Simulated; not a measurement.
**Generalised stacking fault in GaSe**

These are results of DFT PBEsol, scalar-relativistic, plane waves, PAW, not measurements. Settings: plane waves to 420 eV, k-mesh 8×8×2 (Γ-centred), Gaussian smearing 0.05 eV. No spin polarisation. Energies are free energies at this smearing, counted from the undisturbed cell; pressure is positive in compression.

Zero of the scan (relaxed at this level):

```yaml
crystal:
  lattice:
    - [-3.74561, 0.00000, 0.00000]
    - [-1.87280, -3.24379, 0.00000]
    - [0.00000, 0.00000, 16.38407]
  atoms:
    - { symbol: Ga, position: [0.33333, 0.33333, 0.17578] }
    - { symbol: Ga, position: [0.66667, 0.66667, 0.67578] }
    - { symbol: Ga, position: [0.33333, 0.33333, 0.32422] }
    - { symbol: Ga, position: [0.66667, 0.66667, 0.82422] }
    - { symbol: Se, position: [0.33333, 0.33333, 0.60419] }
    - { symbol: Se, position: [0.66667, 0.66667, 0.10419] }
    - { symbol: Se, position: [0.33333, 0.33333, 0.89581] }
    - { symbol: Se, position: [0.66667, 0.66667, 0.39581] }
```

The cell holds layers and no dispersion correction was added, so their binding is poorly described.

The cut lies on the cell's a–b face, a (0 0 1) plane (indices in the standard cell, whose axes needn't be the Cartesian ones shown) of area 12.15 Å², between layers 3.41 Å apart. Vector c is tilted by f times 1·a + 0·b (length 3.746 Å) with the atoms' Cartesian places fixed: one unrelaxed fault a cell.

| f | γ (mJ/m²) | shear traction, the slope of γ along the slip (GPa) | gap on the mesh (eV) |
| --- | --- | --- | --- |
| 0.0000 | 0 | 0.0 | 1.06 |
| 0.1000 | 4 | 0.2 | 1.05 |
| 0.2000 | 15 | 0.4 | 1.04 |
| 0.3000 | 30 | 0.4 | 1.02 |
| 0.4000 | 42 | 0.3 | 1.01 |
| 0.5000 | ? | 0.0 | 1.01 |

By symmetry 0.6000 repeats 0.4000, 0.8000 repeats 0.2000, 0.7000 repeats 0.3000, 0.9000 repeats 0.1000 in energy; the slope of the energy along the path changes sign there.

Q: Give the withheld values.

A: γ (mJ/m²) at f = 0.5000: 47.

Cost: 6 runs of about 3 core-minutes in all, on Intel Xeon (Skylake/Cascade Lake) (shared hosts).